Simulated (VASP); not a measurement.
Crystal: TiS.

```xyz
2
Lattice="3.2677 0.0000 0.0000 -1.6338 2.8299 0.0000 0.0000 0.0000 3.2196" Properties=species:S:1:pos:R:3 pbc="T T T"
Ti    1.6338    0.9433    0.0000
S     0.0000    0.0000    1.6098
```

The cell comes from a database or a generator and needn't be the stable form of this composition.

| Property | Result |
| --- | --- |
| Program | VASP 6.6.1 |
| Task | relaxation of cell and atoms |
| Functional | LDA |
| Potentials or basis | VASP PAW LDA potentials, release 64 (Ti_sv, S) |
| Cutoff | 600 eV |
| k mesh | 15 × 15 × 14 |
| Occupations | gaussian, width 0.1 eV |
| Spin | no spin polarisation |

At the start: pressure -9.1 GPa; volume 14.89 Å³/atom.

Task: Where does the relaxation end?

Result: Over 14 steps the energy falls by 26.7 meV/atom and the volume is 13.99 Å³/atom (-6.0 %); space group P-6m2 (No. 187, to 0.05 Å).

Step by step:
| step | energy change (eV) | largest force (eV/Å) | pressure (GPa) | volume (Å³) |
| --- | --- | --- | --- | --- |
| 1 | 0.0000 | 0.0000 | -9.11 | 29.77 |
| 2 | 0.0132 | 0.0000 | 12.49 | 26.27 |
| 3 | -0.0527 | 0.0000 | -0.19 | 28.05 |
| 4 | -0.0527 | 0.0000 | -0.10 | 28.01 |
| 5 | -0.0527 | 0.0000 | 0.10 | 27.98 |
| 6 | -0.0533 | 0.0000 | 0.23 | 27.94 |
| 7 | -0.0533 | 0.0000 | 0.29 | 27.92 |
| 8 | -0.0533 | 0.0000 | 0.22 | 27.93 |
| 9 | -0.0533 | 0.0000 | 0.28 | 27.93 |
| 10 | -0.0533 | 0.0000 | 0.25 | 27.94 |
| 11 | -0.0533 | 0.0000 | 0.29 | 27.93 |
| 12 | -0.0533 | 0.0000 | -0.46 | 28.03 |
| 13 | -0.0534 | 0.0000 | -0.12 | 27.99 |
| 14 | -0.0534 | 0.0000 | -0.03 | 27.97 |

Final structure:
```
Ti S
1.0
     3.19627    0.00000    0.00000
    -1.59814    2.76805    0.00000
     0.00000    0.00000    3.16172
Ti S
1 1
Cartesian
  1.5981 0.9227 0.0000
  0.0000 0.0000 1.5809
```

The LDA cell relaxation behind this (2 atoms in its input) took 33 min on one MPI rank of AMD EPYC 7R43 (Zen 3). The command was `mpirun -np 1 vasp_std > vasp.out`. The host was shared with other jobs, which can slow a run.
